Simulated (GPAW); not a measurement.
The system is Ge.

```
CELL_PARAMETERS angstrom
3.99759 0.00000 0.00000
-1.99879 3.46201 0.00000
0.00000 0.00000 6.59938
ATOMIC_POSITIONS crystal
Ge 0.33333 0.66667 0.93710
Ge 0.66667 0.33333 0.43710
Ge 0.33333 0.66667 0.56290
Ge 0.66667 0.33333 0.06290
```

This isn't the form of Ge at room conditions, which is diamond.

| Property | Result |
| --- | --- |
| Program | GPAW 26.7.0 |
| Task | relaxation of cell and atoms |
| Functional | LDA |
| Potentials or basis | the program's PAW data sets (release 1.2.1) made for this functional |
| Cutoff | 600 eV |
| Basis | pw |
| k mesh | 6 × 6 × 3 |
| Occupations | fermi-dirac, width 0.05 eV |
| Spin | no spin polarisation |

At the start: pressure -1.5 GPa; volume 22.83 Å³/atom.

**Question.** Where does the relaxation end?

**Answer.** Over 5 steps the energy falls by 2.3 meV/atom and the volume is 22.31 Å³/atom (-2.3 %); space group P6_3/mmc (No. 194, to 0.05 Å).

The path:
| step | energy change (eV) | largest force (eV/Å) | pressure (GPa) | volume (Å³) |
| --- | --- | --- | --- | --- |
| 1 | 0.0000 | 0.0157 | -1.49 | 91.33 |
| 2 | -0.0018 | 0.0094 | -1.34 | 91.13 |
| 3 | -0.0089 | 0.0404 | -0.04 | 89.31 |
| 4 | -0.0090 | 0.0280 | -0.01 | 89.27 |
| 5 | -0.0090 | 0.0013 | 0.01 | 89.23 |

Final structure:
```
Ge
1.0
     3.96997    0.00000    0.00000
    -1.98499    3.43810    0.00000
     0.00000    0.00000    6.53752
Ge
4
Direct
  0.33333 0.66667 0.93713
  0.66667 0.33333 0.43713
  0.33333 0.66667 0.56287
  0.66667 0.33333 0.06287
```

Caveat: the real-space grid changes only in steps as the cell moves.

Run time: the LDA cell relaxation behind this (4 atoms in its input) took 49 s of wall time on one thread of Arm Neoverse V2. The host was shared with other jobs, which can slow a run.
